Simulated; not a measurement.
Which way does InS + SnSe ⇌ InSe + SnS run?

Plane-wave DFT with scalar-relativistic PAW potentials, cutoff 420 eV, Γ-centred meshes chosen by cell and gap, Gaussian smearing with energies taken to zero width. Every cell was relaxed (cell and atoms) in a run of its own, within the symmetry of its start. Functional: PBE.

Total energies hold large constants for each element; a whole number of eV per atom of each element is taken off below, which cancels in a balanced reaction.

| compound | lowest structure computed | structures tried | V (Å³/atom) | gap on mesh (eV) | E (eV per formula unit, common shift removed) |
| --- | --- | --- | --- | --- | --- |
| InS | Pnnm | 6 | 26.08 | 1.50 | -0.9355 |
| SnSe | Pnma | 6 | 28.29 | 0.67 | -1.1685 |
| InSe | P6_3/mmc | 7 | 33.32 | 0.70 | -0.9757 |
| SnS | Pnma | 12 | 25.65 | 1.05 | -1.1869 |

Work out the reaction energy at 0 K.

ΔE = E(InSe) + E(SnS) − E(InS) − E(SnSe) = -0.059 eV, or -5.7 kJ per mole of reaction (-14.6 meV/atom). The right side is lower: In takes Se and Sn takes S. The margin is under 15 meV/atom, within the error of the functional, so another functional could turn the sign. All four are computed as solids; where they are solids at ordinary conditions entropy changes little. A lower structure that wasn't tried would shift the value, and mixed crystals may lie lower than either side.

Each cell of InSe holds layers, and where no dispersion correction was added their binding is poorly described.

Timing: 4 timed runs behind this (PBE cell relaxation; inputs of 8 atoms) needed 1.7 to 8.6 min of wall time each, on 1 to 4 threads of various AMD EPYC, Arm Neoverse and Intel Xeon processors. Launch command of the longest: `dft run input.yaml --threads 1 --pin off --max-ram 2560MiB --backend cpu --events-out ev --progress --plain --runs-dir out`. The hosts were shared with other jobs. The program was a development build.
